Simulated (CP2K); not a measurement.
# TlCl (Pm-3m) in CP2K: reference runs, part 2 of 3

CP2K 2026.2.

### Step 3. Single point, PBE (atoms moved at random, drawn with an rms of 0.05 Å)

tlcl_scf.inp reads:

```
&GLOBAL
  PROJECT tlcl_scf
  RUN_TYPE ENERGY_FORCE
  PRINT_LEVEL LOW
&END GLOBAL
&FORCE_EVAL
  METHOD QS
  STRESS_TENSOR ANALYTICAL
  &DFT
    BASIS_SET_FILE_NAME BASIS_MOLOPT_UZH
    POTENTIAL_FILE_NAME POTENTIAL_UZH
    &MGRID
      CUTOFF 450
      REL_CUTOFF 60
      NGRIDS 4
    &END MGRID
    &QS
      METHOD GPW
      EPS_DEFAULT 1.0E-10
    &END QS
    &KPOINTS
      SCHEME MONKHORST-PACK 7 7 7
      GAMMA_CENTERED T
      SYMMETRY T
      SYMMETRY_BACKEND SPGLIB
    &END KPOINTS
    &SCF
      SCF_GUESS ATOMIC
      EPS_SCF 1.0E-6
      MAX_SCF 100
      ADDED_MOS 10
      CHOLESKY OFF
      EPS_EIGVAL 1.0E-7
      &DIAGONALIZATION ON
        ALGORITHM STANDARD
      &END DIAGONALIZATION
      &MIXING ON
        METHOD BROYDEN_MIXING
        ALPHA 0.4
        BETA 1.5
        NBUFFER 8
      &END MIXING
      &SMEAR ON
        METHOD FERMI_DIRAC
        ELECTRONIC_TEMPERATURE 580.23
      &END SMEAR
    &END SCF
    &XC
      &XC_FUNCTIONAL
        &GGA_X_PBE
        &END GGA_X_PBE
        &GGA_C_PBE
        &END GGA_C_PBE
      &END XC_FUNCTIONAL
    &END XC
    &PRINT
      &KPOINTS ON
      &END KPOINTS
      &MULLIKEN ON
        &EACH
          QS_SCF 0
          GEO_OPT 0
          CELL_OPT 0
          MD 0
        &END EACH
        ADD_LAST NUMERIC
      &END MULLIKEN
      &MO ON
        ENERGIES T
        OCCUPATION_NUMBERS T
        &EACH
          QS_SCF 0
          GEO_OPT 0
          CELL_OPT 0
          MD 0
        &END EACH
        ADD_LAST NUMERIC
      &END MO
      &LOWDIN ON
        &EACH
          QS_SCF 0
          GEO_OPT 0
          CELL_OPT 0
          MD 0
        &END EACH
        ADD_LAST NUMERIC
      &END LOWDIN
      &HIRSHFELD ON
        SHAPE_FUNCTION DENSITY
        &EACH
          QS_SCF 0
          GEO_OPT 0
          CELL_OPT 0
          MD 0
        &END EACH
        ADD_LAST NUMERIC
      &END HIRSHFELD
    &END PRINT
  &END DFT
  &SUBSYS
    &CELL
      A 3.8340000000 0.0000000000 0.0000000000
      B 0.0000000000 3.8340000000 0.0000000000
      C 0.0000000000 0.0000000000 3.8340000000
      PERIODIC XYZ
    &END CELL
    &COORD
      SCALED
      Tl  -0.0100740000 0.0085560000 0.0146510000
      Cl  0.4974190000 0.5070550000 0.4963650000
    &END COORD
    &KIND Tl
      BASIS_SET TZVP-MOLOPT-PBE-GTH-q13
      POTENTIAL GTH-PBE-q13
    &END KIND
    &KIND Cl
      BASIS_SET TZVP-MOLOPT-PBE-GTH-q7
      POTENTIAL GTH-PBE-q7
    &END KIND
    &PRINT
      &ATOMIC_COORDINATES ON
      &END ATOMIC_COORDINATES
      &CELL ON
      &END CELL
      &SYMMETRY ON
      &END SYMMETRY
    &END PRINT
  &END SUBSYS
  &PRINT
    &FORCES ON
    &END FORCES
    &STRESS_TENSOR ON
    &END STRESS_TENSOR
  &END PRINT
&END FORCE_EVAL
```

Potentials or basis: POTENTIAL_UZH Tl GTH-PBE-q13, Cl GTH-PBE-q7; TZVP-MOLOPT-PBE-GTH basis.

Run with:

```sh
> OMP_NUM_THREADS=1 cp2k.psmp -i tlcl_scf.inp -o tlcl_scf.out
```

tlcl_scf.out:

```text

 CP2K| version string:                                       CP2K version 2026.2
 CP2K| Input file name                                              tlcl_scf.inp

 GLOBAL| Force Environment number                                              1
 GLOBAL| Basis set file name                                    BASIS_MOLOPT_UZH
 GLOBAL| Potential file name                                       POTENTIAL_UZH
 GLOBAL| MM Potential file name                                     MM_POTENTIAL
 GLOBAL| Coordinate file name                                      __STD_INPUT__
 GLOBAL| Method name                                                        CP2K
 GLOBAL| Project name                                                   tlcl_scf
 GLOBAL| Run type                                                   ENERGY_FORCE
 GLOBAL| FFT library                                                       FFTW3
[... 8 lines left out ...]
 GLOBAL| CPU model name                                                  UNKNOWN

 CELL| Volume [angstrom^3]:                                            56.358098
 CELL| Vector a [angstrom]:       3.834     0.000     0.000   |a| =     3.834000
 CELL| Vector b [angstrom]:       0.000     3.834     0.000   |b| =     3.834000
 CELL| Vector c [angstrom]:       0.000     0.000     3.834   |c| =     3.834000
 CELL| Angle (b,c), alpha [degree]:                                    90.000000
 CELL| Angle (a,c), beta  [degree]:                                    90.000000
 CELL| Angle (a,b), gamma [degree]:                                    90.000000
 CELL| Numerically orthorhombic:                                             YES
 CELL| Periodicity                                                           XYZ

 CELL_REF| Volume [angstrom^3]:                                        56.358098
 CELL_REF| Vector a [angstrom     3.834     0.000     0.000   |a| =     3.834000
 CELL_REF| Vector b [angstrom     0.000     3.834     0.000   |b| =     3.834000
 CELL_REF| Vector c [angstrom     0.000     0.000     3.834   |c| =     3.834000
 CELL_REF| Angle (b,c), alpha [degree]:                                90.000000
 CELL_REF| Angle (a,c), beta  [degree]:                                90.000000
 CELL_REF| Angle (a,b), gamma [degree]:                                90.000000
 CELL_REF| Numerically orthorhombic:                                         YES
 CELL_REF| Periodicity                                                       XYZ

[... 9 lines left out ...]

  Total number of            - Atomic kinds:                                   2
                             - Atoms:                                          2
                             - Shell sets:                                     2
                             - Shells:                                        17
                             - Primitive Cartesian functions:                 10
                             - Cartesian basis functions:                     58
                             - Spherical basis functions:                     51

  Maximum angular momentum of- Orbital basis functions:                        3
                             - Local part of the GTH pseudopotential:          0
                             - Non-local part of the GTH pseudopotential:      4

 MODULE QUICKSTEP: ATOMIC COORDINATES IN ANGSTROM

   Atom Kind Element         X             Y             Z       Z(eff)     Mass
      1    1 Tl   81     -0.038624      0.032804      0.056172  13.0000 204.3833
      2    2 Cl   17      1.907104      1.944049      1.903063   7.0000  35.4530

 Crystal Symmetry Information
       International Symbol:                                                  P1
       Point Group Symbol:                                                     1
       Schoenflies Symbol:                                                  C1^1
       Number of Symmetry Operations:                                          1

[... 88 lines left out ...]

 SCF WAVEFUNCTION OPTIMIZATION

  Step     Update method      Convergence         Total energy    Change
  ----------------------------------------------------------------------
     1 NoMix/Diag. 0.40E+00     0.30503909       -64.9097276846 -6.49E+01
     2 Broy./Diag. 0.40E+00     0.03842819       -64.4602967349  4.49E-01
     3 Broy./Diag. 0.40E+00     0.10340409       -64.8326952991 -3.72E-01
     4 Broy./Diag. 0.40E+00     0.05347435       -65.0340800994 -2.01E-01
     5 Broy./Diag. 0.40E+00     0.02290398       -64.9347322798  9.93E-02
     6 Broy./Diag. 0.40E+00     0.00529753       -64.9606272664 -2.59E-02
     7 Broy./Diag. 0.40E+00     0.00403847       -64.9436509440  1.70E-02
     8 Broy./Diag. 0.40E+00     0.00068965       -64.9536852928 -1.00E-02
     9 Broy./Diag. 0.40E+00     0.00036767       -64.9520872818  1.60E-03
    10 Broy./Diag. 0.40E+00     0.00031458       -64.9524817925 -3.95E-04
    11 Broy./Diag. 0.40E+00     0.00006377       -64.9522357661  2.46E-04
    12 Broy./Diag. 0.40E+00     0.00004783       -64.9522525518 -1.68E-05
    13 Broy./Diag. 0.40E+00     0.00000340       -64.9522338696  1.87E-05
    14 Broy./Diag. 0.40E+00     0.00000301       -64.9522402540 -6.38E-06
    15 Broy./Diag. 0.40E+00     0.00000088       -64.9522391833  1.07E-06

  *** SCF run converged in    15 steps ***

  Electronic density on regular grids:        -19.9999999994        0.0000000006
  Core density on regular grids:               19.9999999979       -0.0000000021
  Total charge density on r-space grids:       -0.0000000015
  Total charge density g-space grids:          -0.0000000015

  Overlap energy of the core charge distribution:               0.00000000000000
  Self energy of the core charge distribution:               -120.38242157025044
  Core Hamiltonian energy:                                     33.27634149997648
  Hartree energy:                                              31.70921096741845
  Exchange-correlation energy:                                 -9.55537008048260
  Electronic entropic energy:                                  -0.00000000000005
  Fermi energy:                                                 0.15589586140691

  Total energy:                                               -64.95223918333816
  Total energy (extrapolated to T->0):                        -64.95223918333814

 MO| EIGENVALUES AND OCCUPATION NUMBERS FOR K POINT 1
 MO|
 MO|  Index      Eigenvalue [a.u.]        Eigenvalue [eV]             Occupation
 MO|      1              -0.372653             -10.140407               2.000000
 MO|      2              -0.246339              -6.703233               2.000000
 MO|      3              -0.246329              -6.702958               2.000000
 MO|      4              -0.245338              -6.675979               2.000000
 MO|      5              -0.237836              -6.471846               2.000000
 MO|      6              -0.237808              -6.471075               2.000000
[... 363 lines left out ...]
 MO|     19               0.770107              20.955667               0.000000
 MO|     20               0.795545              21.647888               0.000000
 MO| Sum:                                                              20.000000
 MO| E(Fermi):            0.155896 a.u.          4.242142 eV
 MO| Band gap:            0.186244 a.u.          5.067957 eV

 [... the levels of further k-points ...]

 !-----------------------------------------------------------------------------!
                     Mulliken Population Analysis

 #  Atom  Element  Kind  Atomic population                           Net charge
       1     Tl       1         12.515583                              0.484417
       2     Cl       2          7.484417                             -0.484417
 # Total charge                             20.000000                 -0.000000

 !-----------------------------------------------------------------------------!

 !-----------------------------------------------------------------------------!
                           Hirshfeld Charges

  #Atom  Element  Kind  Ref Charge     Population                    Net charge
      1       Tl     1      13.000         12.726                         0.274
      2       Cl     2       7.000          7.274                        -0.274

  Total Charge                                                            0.000
 !-----------------------------------------------------------------------------!

 LOWDIN POPULATION ANALYSIS

 #  Atom  Element  Kind  Atomic population                           Net charge
       1     Tl       1         13.540883                             -0.540883
       2     Cl       2          6.459117                              0.540883
 # Total charge                             20.000000                 -0.000000

 ENERGY| Total FORCE_EVAL ( QS ) energy [hartree]            -64.952238404773297

 FORCES| Atomic forces [hartree/bohr]
 FORCES|   Atom     x               y               z               |f|
 FORCES|      1  1.74075987E-04 -3.58398681E-05 -4.21042842E-04   4.57016433E-04
 FORCES|      2 -1.74869026E-04  3.49974661E-05  4.24182680E-04   4.60146656E-04
 FORCES| Sum    -7.93039167E-07 -8.42401930E-07  3.13983800E-06
 FORCES| Total atomic force                                       3.34621201E-06

 STRESS| Analytical stress tensor [bar]
 STRESS|                        x                   y                   z
 STRESS|      x        1.49911438437E+04  -1.21615743590E+01  -1.45040880297E+02
 STRESS|      y       -1.21615743590E+01   1.49806867297E+04   2.91487315652E+01
 STRESS|      z       -1.45040880297E+02   2.91487315652E+01   1.50460401197E+04
 STRESS| 1/3 Trace                                             1.50059568977E+04
 STRESS| Determinant                                           3.37867401928E+12

 STRESS| Eigenvectors and eigenvalues of the analytical stress tensor [bar]
 STRESS|                        1                   2                   3
 STRESS| Eigenvalues   1.48701834098E+04   1.49766792669E+04   1.51710080164E+04
 STRESS|      x           0.761616013271      0.166205147535     -0.626352055366
 STRESS|      y          -0.085618861461      0.983885170737      0.156969364418
 STRESS|      z           0.642347615307     -0.065922831680      0.763572996754
```

Results:

```yaml
Free_energy: -1767.4403 eV
Pressure: 1.5 GPa
Largest_force: 0.024 eV/Å
Band_gap_on_the_k_mesh: 2.50 eV, indirect (least direct gap 2.51 eV)
Mulliken_charges: Tl +0.48; Cl -0.48 e
Hirshfeld_charges: Tl +0.27; Cl -0.27 e
```

Forces on the atoms (eV/Å):
```
Tl   0.009 -0.002 -0.022
Cl  -0.009  0.002  0.022
```

Levels at points of the mesh, in eV from the valence-band top:
```tsv
k point	band 6	band 7	band 8	band 9	band 10	band 11	band 12	band 13	band 14	band 15
(0.00, 0.00, 0.00)	-9.50	-4.39	-1.37	-1.37	-1.36	7.76	7.91	7.95	8.24	8.40
```

Caveat: Mulliken charges move with the basis; spin-orbit coupling is left out, which as a rule narrows the gap of such compounds by several tenths of an eV; an odd mesh through Γ misses points on the zone boundary, where band edges often lie; the basis of atomic orbitals isn't converged, which shifts pressures, moduli and gaps.

### Step 4. Single point, PBE, 28.18 Å³/atom

tlcl_eos.inp reads:

```
&GLOBAL
  PROJECT tlcl_eos
  RUN_TYPE ENERGY_FORCE
  PRINT_LEVEL LOW
&END GLOBAL
&FORCE_EVAL
  METHOD QS
  STRESS_TENSOR ANALYTICAL
  &DFT
    BASIS_SET_FILE_NAME BASIS_MOLOPT_UZH
    POTENTIAL_FILE_NAME POTENTIAL_UZH
    &MGRID
      CUTOFF 450
      REL_CUTOFF 60
      NGRIDS 5
    &END MGRID
    &QS
      METHOD GPW
      EPS_DEFAULT 1.0E-10
    &END QS
    &KPOINTS
      SCHEME MONKHORST-PACK 7 7 7
      GAMMA_CENTERED T
      SYMMETRY T
      SYMMETRY_BACKEND SPGLIB
    &END KPOINTS
    &SCF
      SCF_GUESS ATOMIC
      EPS_SCF 1.0E-6
      MAX_SCF 100
      ADDED_MOS 10
      CHOLESKY OFF
      EPS_EIGVAL 1.0E-7
      &DIAGONALIZATION ON
        ALGORITHM STANDARD
      &END DIAGONALIZATION
      &MIXING ON
        METHOD BROYDEN_MIXING
        ALPHA 0.4
        BETA 1.5
        NBUFFER 8
      &END MIXING
      &SMEAR ON
        METHOD FERMI_DIRAC
        ELECTRONIC_TEMPERATURE 580.23
      &END SMEAR
    &END SCF
    &XC
      &XC_FUNCTIONAL
        &GGA_X_PBE
        &END GGA_X_PBE
        &GGA_C_PBE
        &END GGA_C_PBE
      &END XC_FUNCTIONAL
    &END XC
    &PRINT
      &KPOINTS ON
      &END KPOINTS
      &MULLIKEN ON
        &EACH
          QS_SCF 0
          GEO_OPT 0
          CELL_OPT 0
          MD 0
        &END EACH
        ADD_LAST NUMERIC
      &END MULLIKEN
      &MO ON
        ENERGIES T
        OCCUPATION_NUMBERS T
        &EACH
          QS_SCF 0
          GEO_OPT 0
          CELL_OPT 0
          MD 0
        &END EACH
        ADD_LAST NUMERIC
      &END MO
    &END PRINT
  &END DFT
  &SUBSYS
    &CELL
      ABC 3.8340000000 3.8340000000 3.8340000000
      ALPHA_BETA_GAMMA 90.0000000000 90.0000000000 90.0000000000
      PERIODIC XYZ
    &END CELL
    &COORD
      SCALED
      Tl  0.0000000000 0.0000000000 0.0000000000
      Cl  0.5000000000 0.5000000000 0.5000000000
    &END COORD
    &KIND Tl
      BASIS_SET TZVP-MOLOPT-PBE-GTH-q13
      POTENTIAL GTH-PBE-q13
    &END KIND
    &KIND Cl
      BASIS_SET TZVP-MOLOPT-PBE-GTH-q7
      POTENTIAL GTH-PBE-q7
    &END KIND
    &PRINT
      &ATOMIC_COORDINATES ON
      &END ATOMIC_COORDINATES
      &CELL ON
      &END CELL
      &SYMMETRY ON
      &END SYMMETRY
    &END PRINT
  &END SUBSYS
  &PRINT
    &FORCES ON
    &END FORCES
    &STRESS_TENSOR ON
    &END STRESS_TENSOR
  &END PRINT
&END FORCE_EVAL
```

Run with:

```sh
> OMP_NUM_THREADS=1 cp2k.psmp -i tlcl_eos.inp -o tlcl_eos.out
```

Results (log left out):

```yaml
Free_energy: -1767.4412 eV
Pressure: 1.5 GPa
Band_gap_on_the_k_mesh: 2.50 eV, direct
Mulliken_charges: Tl +0.48; Cl -0.48 e
```

Caveat: Mulliken charges move with the basis; spin-orbit coupling is left out, which as a rule narrows the gap of such compounds by several tenths of an eV; an odd mesh through Γ misses points on the zone boundary, where band edges often lie; the basis of atomic orbitals isn't converged, which shifts pressures, moduli and gaps.

### Step 5. Single point, PBE, 27.62 Å³/atom (volume scaled by 0.98)

Edit tlcl_eos.inp of step 4 so:

```diff
@@ -11,2 +11,3 @@
     POTENTIAL_FILE_NAME POTENTIAL_UZH
+    WFN_RESTART_FILE_NAME previous-RESTART.kp
     &MGRID
@@ -27,3 +28,3 @@
     &SCF
-      SCF_GUESS ATOMIC
+      SCF_GUESS RESTART
       EPS_SCF 1.0E-6
@@ -82,3 +83,3 @@
     &CELL
-      ABC 3.8340000000 3.8340000000 3.8340000000
+      ABC 3.8082676810 3.8082676810 3.8082676810
       ALPHA_BETA_GAMMA 90.0000000000 90.0000000000 90.0000000000
```

Run with:

```sh
> OMP_NUM_THREADS=1 cp2k.psmp -i tlcl_eos.inp -o tlcl_eos.out
```

It converged, with:

```yaml
Free_energy: -1767.4287 eV
Pressure: 2.1 GPa
Band_gap_on_the_k_mesh: 2.47 eV, direct
Mulliken_charges: Tl +0.48; Cl -0.48 e
```

Caveat: Mulliken charges move with the basis; spin-orbit coupling is left out, which as a rule narrows the gap of such compounds by several tenths of an eV; an odd mesh through Γ misses points on the zone boundary, where band edges often lie; the basis of atomic orbitals isn't converged, which shifts pressures, moduli and gaps.

[end of part 2 of 3]
